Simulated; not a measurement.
Input and command of a calculation (plane waves; scalar-relativistic PAW potentials unless the input names others):

```yaml
crystal:
  lattice:
    - [1.5784648362, 0.9113270981, 5.2747737038]
    - [-1.5784648362, 0.9113270981, 5.2747737038]
    - [0.0, -1.8226541962, 5.2747737038]
  atoms:
    - { symbol: Na, position: [0.0, 0.0, 0.0] }
    - { symbol: Rh, position: [0.5, 0.5, 0.5] }
    - { symbol: O, position: [0.2314230383, 0.2314230383, 0.2314230383] }
    - { symbol: O, position: [0.7685769617, 0.7685769617, 0.7685769617] }
basis:
  ecutwfc: 500
kpoints:
  mp_grid: { grid: [1, 1, 1] }
hamiltonian:
  xc: r2scan
scf:
  occupations: { method: gaussian, width: 0.02 }
  max_iter: 60
output:
  forces: true
  eigenvalues: true
  stress: true
```

```bash
dft run input.yaml --threads 1 --pin off --max-ram 2560MiB --backend cpu --events-out ev --progress --plain --runs-dir out
```

Abridged log:
```
Basis set: ecut = 500 eV, 1135 PW (Γ), FFT grids on a1−a3, a2−a3, a3, exchange–correlation on 96×96×180 points (64 copies of the dense FFT grid, shifted against one another)
Bands: 23, of which v1, the nominal top of the filled ones, is band 19 counted from 1 (18 counted from 0)
Symmetry: 12 space group operations
k-points: 1
SCF iter   1: F=—  HF=-9039.585383 eV  |F-HF|=—  |Δ(HF+E_count)|=         —  Δρ=6.89e-2  dr2=9.18e-1  dr2_τ=3.34e-1  ethr=1.77e-3  ⟨swp⟩=6.0  Hψ=97  notcnv=0
SCF iter   2: F=—  HF=-9039.550628 eV  |F-HF|=—  |Δ(HF+E_count)|=   3.48e-2  Δρ=3.07e-2  dr2=2.44e-1  dr2_τ=2.94e-2  ethr=1.77e-3  ⟨swp⟩=2.0  Hψ=45  notcnv=0
SCF iter   3: F=—  HF=-9039.579749 eV  |F-HF|=—  |Δ(HF+E_count)|=   2.91e-2  Δρ=2.46e-2  dr2=3.08e-1  dr2_τ=3.31e-2  ethr=6.41e-4  ⟨swp⟩=2.0  Hψ=36  notcnv=0
SCF iter   4: F=—  HF=-9039.523701 eV  |F-HF|=—  |Δ(HF+E_count)|=   5.60e-2  Δρ=4.41e-3  dr2=4.70e-3  dr2_τ=7.10e-4  ethr=6.41e-4  ⟨swp⟩=2.0  Hψ=38  notcnv=0
SCF iter   5: F=—  HF=-9039.524811 eV  |F-HF|=—  |Δ(HF+E_count)|=   1.11e-3  Δρ=1.40e-3  dr2=3.57e-4  dr2_τ=5.50e-5  ethr=1.24e-5  ⟨swp⟩=3.0  Hψ=36  notcnv=0
SCF iter   6: F=—  HF=-9039.524991 eV  |F-HF|=—  |Δ(HF+E_count)|=   1.80e-4  Δρ=1.68e-4  dr2=5.59e-6  dr2_τ=1.41e-6  ethr=9.40e-7  ⟨swp⟩=2.0  Hψ=31  notcnv=0
SCF iter   7: F=—  HF=-9039.525020 eV  |F-HF|=—  |Δ(HF+E_count)|=   2.96e-5  Δρ=5.53e-5  dr2=3.82e-7  dr2_τ=5.75e-8  ethr=1.47e-8  ⟨swp⟩=2.0  Hψ=42  notcnv=0
SCF iter   8: F=-9039.525021 eV  HF=-9039.525021 eV  |F-HF|=1.20e-8  |Δ(HF+E_count)|=   3.72e-7  Δρ=8.17e-6  dr2=2.35e-8  dr2_τ=2.57e-9  ethr=2.63e-10  ⟨swp⟩=6.0  Hψ=97  notcnv=0
SCF 1 converged in 8 iterations: F = -9039.525021 eV  dr2 = 2.35e-8
SCF converged after 8 iterations
Free energy (F): -9039.525021 eV
Harris-Foulkes:  -9039.525021 eV  (|F-HF|=1.20e-8)
Internal energy: -9039.525021 eV  (E = F + TS)
E sigma→0 (E₀):  -9039.525021 eV
Fermi energy:    12.475535 eV
--- Forces (eV/Å), atoms counted from 1 ---
  atom   1  Na     0.00000000     0.00000000     0.00000000
  atom   2  Rh     0.00000000     0.00000000     0.00000000
  atom   3  O      0.00000000     0.00000000    -3.55045376
  atom   4  O      0.00000000     0.00000000     3.55045376
--- Stress (GPa, compression-positive) ---
       -8.456636       0.000000       0.000000
        0.000000      -8.456636       0.000000
        0.000000       0.000000     -17.448683
  P = ⅓ Tr σ = -11.4540 GPa (-114.540 kbar)
```

Q: What is wrong with this input?

A: The fault is one k-point for a small cell (kpoints.mp_grid.grid: [12, 12, 12] → [1, 1, 1], the first being the value of the sound run). Setting it back cures it. The run converged all the same, with an energy at zero smearing 419 meV/atom above the reference's, pressure -11.45 GPa, largest force 3.550 eV/Å, gap on the mesh 2.83 eV, so convergence alone doesn't show that an input is right. A reference run on usual settings, whose relaxation ended at this geometry, converged, and the end of its own relaxation has pressure -6.58 GPa, largest force 0.003 eV/Å, gap on the mesh 1.64 eV (its cell was held, or driven to that pressure on purpose).

It took 2.9 s on 1 thread of Intel(R) Xeon(R) Platinum 8259CL CPU @ 2.50GHz (Skylake/Cascade Lake), on a shared host, peak memory 0.49 GiB.